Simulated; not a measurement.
**Ta2Se: the effect of functional**

Ta2Se:

```xyz
6
Lattice="3.3750 0.0000 0.0000 0.0000 3.3750 0.0000 0.0000 0.0000 9.8320" Properties=species:S:1:pos:R:3 pbc="T T T"
Ta    0.0000    1.6875    9.0690
Ta    1.6875    0.0000    0.7630
Ta    0.0000    1.6875    2.4059
Ta    1.6875    0.0000    7.4261
Se    0.0000    1.6875    6.2286
Se    1.6875    0.0000    3.6034
```

Alike in all runs:

```yaml
Program: an electronic-structure code
Task: band structure
Potentials_or_basis: all-electron LAPW, scalar-relativistic
Cutoff: 251 eV (chosen from the basis error)
Basis_error_allowed: 0.002 eV/atom
k_mesh: 8 × 8 × 3
Occupations: fermi-dirac, width 0.05 eV
Spin: no spin polarisation
```

| functional | pressure (GPa) | largest force (eV/Å) |
| --- | --- | --- |
| PBEsol | ? | ? |
| LDA | -6.7 | 0.31 |
| r2SCAN | 0.7 | 0.16 |

Problem. What does the run with functional PBEsol give?

Solution. Pressure -2.9 GPa; largest force 0.17 eV/Å.

Wall times with 6 atoms in the input: LDA band structure, 1.8 min; PBEsol band structure, 1.8 min; r2SCAN band structure, 1.9 min. They ran on 4 threads of Arm Neoverse N1. This isn't a like-for-like benchmark. The hosts were shared, and the program was a development build.
